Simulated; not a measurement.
Runs of the program on C. Symmetry: Fd-3m, No. 227, cubic system. The conventional cell has a = 3.567 Å, b = 3.567 Å, c = 3.567 Å, α = 90.00°, β = 90.00°, γ = 90.00°. Around C (site symmetry -43m) lie 4 C at 1.54 Å. This isn't the form of C at room conditions, which is graphite.

| task | level | cell | points for each segment of the path | gap on the mesh (eV) | pressure (GPa) | V0 of scaled cells (Å³/atom) | relaxed volume (Å³/atom) | B0 (GPa) |
| --- | --- | --- | --- | --- | --- | --- | --- | --- |
| equation of state | rPW86-PBE | as given | - | - | - | 5.79 | - | 416 |
| relaxation of cell and atoms | PBEsol+D3(BJ) | relaxed | - | 4.06 | 0.0 | - | 5.56 | - |
| equation of state | revPBE+D3(BJ) | as given | - | - | - | (b) | - | 440 |
| band structure | exchange-only PBE | as given | 14 | 4.49 | 31.8 | - | - | - |
| relaxation of cell and atoms | LDA | relaxed | - | (a) | 0.0 | - | 5.51 | - |

Alike in all rows: potentials or basis built-in PAW; no spin polarisation; k mesh 13 × 13 × 13; cutoff (eV) 420; smearing fermi-dirac 0.05 eV.

**Question.** Fill in the values left out.

**Answer.** (a) 4.18; (b) 5.61.

Caveats: the PAW data sets come from PBE, with cores solved anew for the run's functional, which leaves a small shift of forces and pressure (some runs); the potentials were made for another functional, which shifts forces and pressure (some runs); odd divisions of the mesh miss points on the zone boundary, where band edges often lie, so the gap on the mesh can be too wide (some runs); the plane-wave basis is chosen anew once the cell has moved, so the energies of steps on either side of that aren't comparable (some runs); the pressure on the cell as given is tens of GPa (some runs).

A k mesh can miss the band edges.

Runs at the PBE level aren't shown here.

Timing: 5 timed runs behind this (inputs of 2 atoms) took 1.4 to 5.4 s of wall time each (median 4.6 s), on 2 threads of Intel Xeon Platinum 8259CL (Skylake/Cascade Lake). Of these: LDA cell relaxation, 3.9 s; PBEsol+D3(BJ) cell relaxation, 4.6 s; rPW86-PBE equation of state, 5.4 s; revPBE+D3(BJ) equation of state, 5.4 s. Each time covers all that its run computed. The hosts were shared, and the program was a development build.
